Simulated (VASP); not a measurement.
# TiNi (P2_1/m) in VASP: notebook

The runs below take TiNi through electric field gradients, with PBEsol, LDA.

All numbers are computed with VASP 6.6.1; they aren't measurements. Logs are shortened: lines on timing, memory, paths and dates and some standing lists are left out, and cuts for length are marked.

## 1. The crystal as given

Symmetry: P2_1/m, No. 11, monoclinic system. The conventional cell has a = 2.884 Å, b = 4.106 Å, c = 4.667 Å, α = 90.00°, β = 97.94°, γ = 90.00°. Ti (site symmetry m) is surrounded by 7 Ni at 2.51 to 2.62 Å and 2 Ti at 2.88 Å. Ni (site symmetry m) has 7 Ti at 2.51 to 2.62 Å and 4 Ni at 2.61 to 2.88 Å as nearest neighbours.

## 2. Electric field gradients, PBEsol, collinear spin, ferromagnetic start

INCAR

```
SYSTEM = TiNi
  PREC = Accurate
  ENCUT = 520
  EDIFF = 1E-7
  ISMEAR = -1
  SIGMA = 0.05
  LREAL = .False.
  LASPH = .True.
  NELM = 100
  ALGO = Normal
  ISIF = 2
  LWAVE = .False.
  LCHARG = .False.
  ISPIN = 2
  MAGMOM = 0 0 0.8 0.8
  LORBIT = 11
  LMAXMIX = 4
  GGA = PS
  LEFG = .True.
```

KPOINTS

```
Automatic mesh
0
Gamma
  11 8 7
  0 0 0
```

POSCAR

```
TiNi
1.0
    2.8837000000      0.0000000000      0.0000000000
    0.0000000000      4.1062000000      0.0000000000
   -0.6445746915      0.0000000000      4.6226773873
Ti Ni
2 2
Direct
    0.4113000000      0.7500000000      0.7184000000
    0.5887000000      0.2500000000      0.2816000000
    0.9613000000      0.2500000000      0.8252000000
    0.0387000000      0.7500000000      0.1748000000
```

Potentials or basis: VASP PAW PBE potentials, release 64 (Ti_sv, Ni).

Command:

```sh
$ cat potpaw_PBE.64/Ti_sv/POTCAR potpaw_PBE.64/Ni/POTCAR > POTCAR
$ mpirun -np 1 vasp_std > vasp.out
```

OUTCAR:

```text
SYSTEM = TiNi
   PREC = Accurate
   ENCUT = 520
   EDIFF = 1E-7
   ISMEAR = -1
   LREAL = .False.
   LASPH = .True.
   NELM = 100
   ISIF = 2
   ISPIN = 2
   LORBIT = 11
   GGA = PS

 ion  position               nearest neighbor table
   1  0.411  0.750  0.718-   4 2.51   3 2.52   3 2.52   4 2.60   3 2.60   3 2.60   4 2.62
   2  0.589  0.250  0.282-   3 2.51   4 2.52   4 2.52   3 2.60   4 2.60   4 2.60   3 2.62
   3  0.961  0.250  0.825-   2 2.51   1 2.52   1 2.52   2 2.60   1 2.60   1 2.60   4 2.61   4 2.61
                             2 2.62
   4  0.039  0.750  0.175-   1 2.51   2 2.52   2 2.52   1 2.60   2 2.60   2 2.60   3 2.61   3 2.61
                             1 2.62

  LATTYP: Found a simple monoclinic cell.
 ALAT       =     2.8837000000
 B/A-ratio  =     1.4239345286
 C/A-ratio  =     1.6185456185
 COS(beta)  =    -0.1381014465

  Lattice vectors:

 A1 = (   2.8837000000,   0.0000000000,   0.0000000000)
 A2 = (   0.0000000000,   4.1062000000,   0.0000000000)
 A3 = (  -0.6445746915,   0.0000000000,   4.6226773873)

Analysis of symmetry for initial positions (statically):
=====================================================================
 Subroutine PRICEL returns:
 Original cell was already a primitive cell.

 Routine SETGRP: Setting up the symmetry group for a
 simple monoclinic supercell.

 Subroutine GETGRP returns: Found  4 space group operations
 (whereof  2 operations were pure point group operations)
 out of a pool of  4 trial point group operations.

The static configuration has the point symmetry S_2 .
 The point group associated with its full space group is C_2h.

Analysis of symmetry for dynamics (positions and initial velocities):
=====================================================================
 Subroutine PRICEL returns:
 Original cell was already a primitive cell.

 Routine SETGRP: Setting up the symmetry group for a
 simple monoclinic supercell.

 Subroutine GETGRP returns: Found  4 space group operations
 (whereof  2 operations were pure point group operations)
 out of a pool of  4 trial point group operations.

The dynamic configuration has the point symmetry S_2 .
[... 906 lines left out ...]
      2     -47.7854      1.00000
      3     -24.2414      1.00000
      4     -24.2130      1.00000
      5     -24.0804      1.00000
      6     -24.0315      1.00000
[... 709 lines left out ...]
     26      10.5025      0.00000
     27      11.3345      0.00000

 [... further k-points ...]
[... 5 lines left out ...]
  --------------------------------------------------------------------------------------
  -------------------------------------------------------------------------------------
  Total       -1.6944943     -2.3762950     -1.9818159      0.0000000      0.0000000     -0.2460710
  in kB      -49.5983172    -69.5548123    -58.0082987      0.0000000      0.0000000     -7.2025649
  external PRESSURE =     -59.0538094 kB  Pullay stress =       0.0000000 kB

 VOLUME and BASIS-vectors are now :
 -----------------------------------------------------------------------------
  energy-cutoff  :      520.00
  volume of cell :       54.74
      direct lattice vectors                 reciprocal lattice vectors
     2.883700000  0.000000000  0.000000000     0.346776710  0.000000000  0.048353686
     0.000000000  4.106200000  0.000000000     0.000000000  0.243534168  0.000000000
    -0.644574692  0.000000000  4.622677387     0.000000000  0.000000000  0.216324852

 POSITION                                       TOTAL-FORCE (eV/Angst)
 -----------------------------------------------------------------------------------
      0.72300      3.07965      3.32093         0.048637      0.000000      0.007131
      1.51612      1.02655      1.30175        -0.048637     -0.000000     -0.007131
      2.24020      1.02655      3.81463        -0.067526      0.000000      0.114994
     -0.00107      3.07965      0.80804         0.067526     -0.000000     -0.114994
 -----------------------------------------------------------------------------------
    total drift:                               -0.000000     -0.000000      0.000000

  FREE ENERGIE OF THE ION-ELECTRON SYSTEM (eV)
  ---------------------------------------------------
  free  energy   TOTEN  =       -30.5544380606 eV

  energy  without entropy=      -30.5263005510  energy(sigma->0) =      -30.54036931

 Electric field gradients (V/A^2)
---------------------------------------------------------------------
 ion       V_xx      V_yy      V_zz      V_xy      V_xz      V_yz
---------------------------------------------------------------------
   1       8.366    -1.207    -7.159     0.000    -5.811     0.000
   2       8.366    -1.207    -7.159     0.000    -5.811     0.000
   3      19.750    -5.643   -14.107     0.000    -5.512    -0.000
   4      19.750    -5.643   -14.107    -0.000    -5.512    -0.000
---------------------------------------------------------------------

 Electric field gradients after diagonalization (V/A^2)
 (convention: |V_zz| > |V_xx| > |V_yy|)
----------------------------------------------------------------------
 ion       V_xx      V_yy      V_zz     asymmetry (V_yy - V_xx)/ V_zz
----------------------------------------------------------------------
   1      -9.094    -1.207    10.300       0.766
   2      -9.094    -1.207    10.300       0.766
   3     -14.982    -5.643    20.625       0.453
   4     -14.982    -5.643    20.625       0.453
----------------------------------------------------------------------

           NMR quadrupolar parameters

 Cq : quadrupolar parameter    Cq=e*Q*V_zz/h
 eta: asymmetry parameters     (V_yy - V_xx)/ V_zz
 Q  : nuclear electric quadrupole moment in mb (millibarn)
----------------------------------------------------------------------
 ion       Cq(MHz)       eta       Q (mb)
----------------------------------------------------------------------
   1       0.025       0.766       1.000
   2       0.025       0.766       1.000
   3       0.050       0.453       1.000
   4       0.050       0.453       1.000
----------------------------------------------------------------------

 total charge

# of ion       s       p       d       tot
------------------------------------------
    1        2.236   6.156   1.854  10.247
    2        2.236   6.156   1.854  10.247
    3        0.583   0.514   8.305   9.402
    4        0.583   0.514   8.305   9.402
--------------------------------------------------
tot          5.639  13.340  20.318  39.297

 magnetization (x)

# of ion       s       p       d       tot
------------------------------------------
    1       -0.000  -0.000  -0.000  -0.000
    2       -0.000  -0.000  -0.000  -0.000
    3        0.000   0.000   0.000   0.000
    4        0.000   0.000   0.000   0.000
--------------------------------------------------
tot          0.000   0.000   0.000   0.000
```

OSZICAR:

```text
N       E                     dE             d eps       ncg     rms          rms(c)
DAV:   1     0.421466558473E+03    0.42147E+03   -0.21752E+04 21076   0.215E+03
[... 11 lines left out ...]
DAV:  13    -0.305546110918E+02    0.15244E-02   -0.46563E-03 32375   0.529E-01    0.119E-01
DAV:  14    -0.305544396470E+02    0.17144E-03   -0.89453E-04 32016   0.218E-01    0.238E-02
DAV:  15    -0.305544388891E+02    0.75790E-06   -0.78681E-05 30524   0.777E-02    0.146E-02
DAV:  16    -0.305544382015E+02    0.68760E-06   -0.50764E-06 31635   0.231E-02    0.750E-03
DAV:  17    -0.305544378901E+02    0.31143E-06   -0.26104E-06 29600   0.164E-02    0.175E-03
DAV:  18    -0.305544380604E+02   -0.17031E-06   -0.39590E-07 23475   0.510E-03    0.968E-04
DAV:  19    -0.305544380606E+02   -0.24556E-09   -0.48353E-08 13620   0.252E-03
   1 F= -.30554438E+02 E0= -.30540369E+02  d E =-.281375E-01  mag=    -0.0000
```

stdout:

```text
POSCAR found type information on POSCAR TiNi
 POSCAR found :  2 types and       4 ions
 scaLAPACK will be used
 -----------------------------------------------------------------------------
|                                                                             |
|                                                                             |
|     You enforced a specific xc type in the INCAR file but a different       |
|     I HOPE YOU KNOW WHAT YOU ARE DOING!                                     |
|                                                                             |
 -----------------------------------------------------------------------------

 LDA part: xc-table for (Slater+PW92), standard interpolation
 POSCAR, INCAR and KPOINTS ok, starting setup
 FFT: planning ... GRIDC
 FFT: planning ... GRID_SOFT
 FFT: planning ... GRID
 WAVECAR not read
 entering main loop
ion   1

ion   2

ion   3

ion   4
```

Run time: 9.3 min. Hardware: 1 thread of AMD EPYC 9R14 (Zen 4), shared host; peak memory 0.48 GiB.

What came out:

* Free energy: -30.5544 eV
* Pressure: -5.9 GPa
* Largest force: 0.133 eV/Å
* Band gap on the k mesh: none (metal or under the smearing width)
* Net moment: 0.00 μB per cell
* Valence electrons inside the program's atomic spheres: Ti 10.25; Ni 9.40

Forces in eV/Å, atoms in the order of the input:
```
Ti   0.049  0.000  0.007
Ti  -0.049  0.000 -0.007
Ni  -0.068  0.000  0.115
Ni   0.068  0.000 -0.115
```

Levels at points of the mesh, in eV from the Fermi level:
Spin up:
```csv
k point,band 19,band 20,band 21,band 22,band 23,band 24,band 25,band 26
"(0.00, 0.00, 0.00)",-1.54,-1.39,-0.40,0.17,0.29,0.38,1.23,2.11
"(0.00, 0.50, 0.00)",-1.62,-1.62,-0.65,-0.65,0.53,0.53,1.02,1.02
```
Spin down:
```tsv
k point	band 20	band 21	band 22	band 23	band 24	band 25
(0.00, 0.00, 0.00)	-1.39	-0.40	0.17	0.29	0.38	1.23
(0.00, 0.50, 0.00)	-1.62	-0.65	-0.65	0.53	0.53	1.02
```

Electric field gradients, principal values (V/Å²):
```csv
atom,Vxx,Vyy,Vzz
1 Ti,-1.207,-9.094,10.300
2 Ti,-1.207,-9.094,10.300
3 Ni,-5.643,-14.982,20.625
4 Ni,-5.643,-14.982,20.625
```

Caveat: the PAW data sets were made with another functional, which shifts forces and pressure a little.

## 3. Electric field gradients, LDA, collinear spin, ferromagnetic start

INCAR: that of step 2 with these lines changed.

```diff
@@ -2,3 +2,3 @@
   PREC = Accurate
-  ENCUT = 520
+  ENCUT = 300
   EDIFF = 1E-7
@@ -17,3 +17,2 @@
   LMAXMIX = 4
-  GGA = PS
   LEFG = .True.
```

KPOINTS

```
Automatic mesh
0
Gamma
  4 3 3
  0 0 0
```

POSCAR is that of step 2.

Potentials or basis: VASP PAW LDA potentials, release 64 (Ti_sv, Ni).

Command:

```sh
$ cat potpaw_LDA.64/Ti_sv/POTCAR potpaw_LDA.64/Ni/POTCAR > POTCAR
$ mpirun -np 1 vasp_std > vasp.out
```

OUTCAR:

```text
SYSTEM = TiNi
   PREC = Accurate
   ENCUT = 300
   EDIFF = 1E-7
   ISMEAR = -1
   LREAL = .False.
   LASPH = .True.
   NELM = 100
   ISIF = 2
   ISPIN = 2
   LORBIT = 11

 ion  position               nearest neighbor table
   1  0.411  0.750  0.718-   4 2.51   3 2.52   3 2.52   4 2.60   3 2.60   3 2.60   4 2.62
   2  0.589  0.250  0.282-   3 2.51   4 2.52   4 2.52   3 2.60   4 2.60   4 2.60   3 2.62
   3  0.961  0.250  0.825-   2 2.51   1 2.52   1 2.52   2 2.60   1 2.60   1 2.60   4 2.61   4 2.61
                             2 2.62
   4  0.039  0.750  0.175-   1 2.51   2 2.52   2 2.52   1 2.60   2 2.60   2 2.60   3 2.61   3 2.61
                             1 2.62

  LATTYP: Found a simple monoclinic cell.
 ALAT       =     2.8837000000
 B/A-ratio  =     1.4239345286
 C/A-ratio  =     1.6185456185
 COS(beta)  =    -0.1381014465

  Lattice vectors:

 A1 = (   2.8837000000,   0.0000000000,   0.0000000000)
 A2 = (   0.0000000000,   4.1062000000,   0.0000000000)
 A3 = (  -0.6445746915,   0.0000000000,   4.6226773873)

Analysis of symmetry for initial positions (statically):
=====================================================================
 Subroutine PRICEL returns:
 Original cell was already a primitive cell.

 Routine SETGRP: Setting up the symmetry group for a
 simple monoclinic supercell.

 Subroutine GETGRP returns: Found  4 space group operations
 (whereof  2 operations were pure point group operations)
 out of a pool of  4 trial point group operations.

The static configuration has the point symmetry S_2 .
 The point group associated with its full space group is C_2h.

Analysis of symmetry for dynamics (positions and initial velocities):
=====================================================================
 Subroutine PRICEL returns:
 Original cell was already a primitive cell.

 Routine SETGRP: Setting up the symmetry group for a
 simple monoclinic supercell.

 Subroutine GETGRP returns: Found  4 space group operations
 (whereof  2 operations were pure point group operations)
[... 1030 lines left out ...]
    -0.644574692  0.000000000  4.622677387     0.000000000  0.000000000  0.216324852

 POSITION                                       TOTAL-FORCE (eV/Angst)
 -----------------------------------------------------------------------------------
      0.72300      3.07965      3.32093        -0.000629     -0.000000      0.222151
      1.51612      1.02655      1.30175         0.000629      0.000000     -0.222151
      2.24020      1.02655      3.81463        -0.123540     -0.000000      0.140174
     -0.00107      3.07965      0.80804         0.123540     -0.000000     -0.140174
 -----------------------------------------------------------------------------------
    total drift:                               -0.000000      0.000000      0.000000

  FREE ENERGIE OF THE ION-ELECTRON SYSTEM (eV)
  ---------------------------------------------------
  free  energy   TOTEN  =       -31.8758860380 eV

  energy  without entropy=      -31.8497266339  energy(sigma->0) =      -31.86280634

 Electric field gradients (V/A^2)
---------------------------------------------------------------------
 ion       V_xx      V_yy      V_zz      V_xy      V_xz      V_yz
---------------------------------------------------------------------
   1       8.221    -1.077    -7.144     0.000    -4.712     0.000
   2       8.221    -1.077    -7.144     0.000    -4.712     0.000
   3      -1.880     4.735    -2.855     0.000    -3.585     0.000
   4      -1.880     4.735    -2.855     0.000    -3.585     0.000
---------------------------------------------------------------------

 Electric field gradients after diagonalization (V/A^2)
 (convention: |V_zz| > |V_xx| > |V_yy|)
----------------------------------------------------------------------
 ion       V_xx      V_yy      V_zz     asymmetry (V_yy - V_xx)/ V_zz
----------------------------------------------------------------------
   1      -8.474    -1.077     9.551       0.775
   2      -8.474    -1.077     9.551       0.775
   3       4.735     1.251    -5.986       0.582
   4       4.735     1.251    -5.986       0.582
----------------------------------------------------------------------

           NMR quadrupolar parameters

 Cq : quadrupolar parameter    Cq=e*Q*V_zz/h
 eta: asymmetry parameters     (V_yy - V_xx)/ V_zz
 Q  : nuclear electric quadrupole moment in mb (millibarn)
----------------------------------------------------------------------
 ion       Cq(MHz)       eta       Q (mb)
----------------------------------------------------------------------
   1       0.023       0.775       1.000
   2       0.023       0.775       1.000
   3      -0.014       0.582       1.000
   4      -0.014       0.582       1.000
----------------------------------------------------------------------

 total charge

# of ion       s       p       d       tot
------------------------------------------
    1        2.229   6.152   1.872  10.253
    2        2.229   6.152   1.872  10.253
    3        0.590   0.505   8.310   9.405
    4        0.590   0.505   8.310   9.405
--------------------------------------------------
tot          5.638  13.314  20.363  39.315

 magnetization (x)

# of ion       s       p       d       tot
------------------------------------------
    1       -0.000   0.000  -0.000  -0.000
    2       -0.000   0.000  -0.000  -0.000
    3        0.000   0.000   0.000   0.000
    4        0.000   0.000   0.000   0.000
--------------------------------------------------
tot         -0.000   0.000   0.000   0.000
```

OSZICAR:

```text
N       E                     dE             d eps       ncg     rms          rms(c)
DAV:   1     0.337392416950E+03    0.33739E+03   -0.15781E+04  1528   0.149E+03
DAV:   2     0.382913024842E+01   -0.33356E+03   -0.32735E+03  1515   0.428E+02
DAV:   3    -0.342039217975E+02   -0.38033E+02   -0.37358E+02  2644   0.136E+02
DAV:   4    -0.367192215915E+02   -0.25153E+01   -0.25012E+01  1946   0.312E+01
DAV:   5    -0.368756703672E+02   -0.15645E+00   -0.15640E+00  2260   0.646E+00    0.190E+01
DAV:   6    -0.331522771592E+02    0.37234E+01   -0.35565E+01  1826   0.706E+01    0.107E+01
DAV:   7    -0.357053934238E+02   -0.25531E+01   -0.41388E+01  2579   0.579E+01    0.264E+01
DAV:   8    -0.318610612269E+02    0.38443E+01   -0.24119E+01  2069   0.452E+01    0.255E+00
DAV:   9    -0.318982576523E+02   -0.37196E-01   -0.10648E+00  2319   0.927E+00    0.204E+00
DAV:  10    -0.318829376551E+02    0.15320E-01   -0.21370E-01  2040   0.426E+00    0.993E-01
DAV:  11    -0.318790591335E+02    0.38785E-02   -0.13054E-02  2236   0.111E+00    0.493E-01
DAV:  12    -0.318767622408E+02    0.22969E-02   -0.73924E-03  1976   0.759E-01    0.274E-01
DAV:  13    -0.318759382733E+02    0.82397E-03   -0.27834E-03  2270   0.382E-01    0.776E-02
DAV:  14    -0.318758921072E+02    0.46166E-04   -0.21837E-04  2184   0.118E-01    0.263E-02
DAV:  15    -0.318758870063E+02    0.51009E-05   -0.36863E-05  1939   0.458E-02    0.132E-02
DAV:  16    -0.318758862745E+02    0.73181E-06   -0.45909E-06  2327   0.159E-02    0.572E-03
DAV:  17    -0.318758860446E+02    0.22989E-06   -0.11410E-06  1958   0.113E-02    0.153E-03
DAV:  18    -0.318758860380E+02    0.66748E-08   -0.47346E-08   966   0.245E-03
   1 F= -.31875886E+02 E0= -.31862806E+02  d E =-.261594E-01  mag=    -0.0000
```

It took 16 s on 1 thread of AMD EPYC 9R14 (Zen 4), shared host; peak memory 0.1 GiB.

Results:

```
Free energy                                           : -31.8759 eV
Largest force                                         : 0.222 eV/Å
Band gap on the k mesh                                : none (metal or under the smearing width)
Net moment                                            : 0.00 μB per cell
Valence electrons inside the program's atomic spheres : Ti 10.25; Ni 9.40
```

Forces on the atoms (eV/Å):
```
Ti  -0.001  0.000  0.222
Ti   0.001  0.000 -0.222
Ni  -0.124  0.000  0.140
Ni   0.124  0.000 -0.140
```

Levels at points of the mesh, in eV from the Fermi level:
Spin up:
```csv
k point,band 18,band 19,band 20,band 21,band 22,band 23,band 24,band 25,band 26,band 27
"(0.00, 0.00, 0.00)",-1.56,-1.49,-1.31,-0.27,0.22,0.34,0.42,1.36,2.14,2.16
"(0.50, 0.00, 0.00)",-1.93,-1.52,-1.20,-1.06,-0.62,-0.10,0.37,0.95,1.27,1.84
```
Spin down:
| k point | band 19 | band 20 | band 21 | band 22 | band 23 | band 24 | band 25 | band 26 |
| --- | --- | --- | --- | --- | --- | --- | --- | --- |
| (0.00, 0.00, 0.00) | -1.49 | -1.31 | -0.27 | 0.22 | 0.34 | 0.42 | 1.36 | 2.14 |
| (0.50, 0.00, 0.00) | -1.52 | -1.20 | -1.06 | -0.62 | -0.10 | 0.37 | 0.95 | 1.27 |

Electric field gradients, principal values (V/Å²):
| atom | Vxx | Vyy | Vzz |
| --- | --- | --- | --- |
| 1 Ti | -1.077 | -8.474 | 9.551 |
| 2 Ti | -1.077 | -8.474 | 9.551 |
| 3 Ni | 1.251 | 4.735 | -5.986 |
| 4 Ni | 1.251 | 4.735 | -5.986 |

Caveat: the k mesh is coarse (spacing up to 0.55 Å⁻¹), so the values aren't converged; the cutoff is under 1.25 times the usual one of these potentials, so pressure, stress and relaxed cells hold a basis-set (Pulay) error.
